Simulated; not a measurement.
**Zone-centre phonons of Cu$_{3}$Sn at 35 GPa: input and output**

Theory: DFT PBE, scalar-relativistic, plane waves, PAW.

Launched with:
```bash
dft run input.yaml --threads 1 --pin off --max-ram 3072MiB --backend cpu --events-out ev --progress --plain --runs-dir out
```

Input (bare energies are in eV):
```yaml
crystal:
  lattice:
    - [0.0, 2.8890346179, 2.8890346179]
    - [2.8890346179, 0.0, 2.8890346179]
    - [2.8890346179, 2.8890346179, 0.0]
  atoms:
    - { symbol: Cu, position: [0.5, 0.5, 0.5] }
    - { symbol: Cu, position: [0.75, 0.75, 0.75] }
    - { symbol: Cu, position: [0.25, 0.25, 0.25] }
    - { symbol: Sn, position: [0.0, 0.0, 0.0] }
basis:
  ecutwfc: 420
kpoints:
  mp_grid: { grid: [12, 12, 12] }
hamiltonian:
  xc: pbe
scf:
  occupations: { method: fermi_dirac, width: 0.15 }
output:
  eigenvalues: true
phonons:
  method: dfpt
  eigenvectors: true
```

Results section of the output:
```
--- Phonons (Γ-DFPT): 3 representative perturbations + reference, on 163 of 1728 k-points (Σ response iterations 9) ---
  k mesh reduced under 8 symmetry operations, with k and −k counted as one. Each operation leaves every solved displacement unchanged or reverses it
  ASR residual: 3.172e-4 → 0.000e0 eV/Å²; symmetrization residual: 3.576e-6 eV/Å²
  ASR residual per site (eV/Å²): 2.95e-4 3.17e-4 3.17e-4 1.29e-5
  Γ frequencies (cm⁻¹): 0.00 0.00 0.00 191.03 191.03 191.03 198.56 198.56 198.56 258.10 258.10 258.10
  non-analytic LO–TO correction: not included (Born effective charges unavailable; polar crystals: no LO–TO splitting at Γ)
```

Time: 2.9 min on 1 thread of Arm Neoverse V1, on a shared host, peak memory 1.4 GiB.

In a metal, frequencies and elastic constants depend on the k mesh and the smearing, soft modes and shear constants most. Other phases may be more stable at this pressure.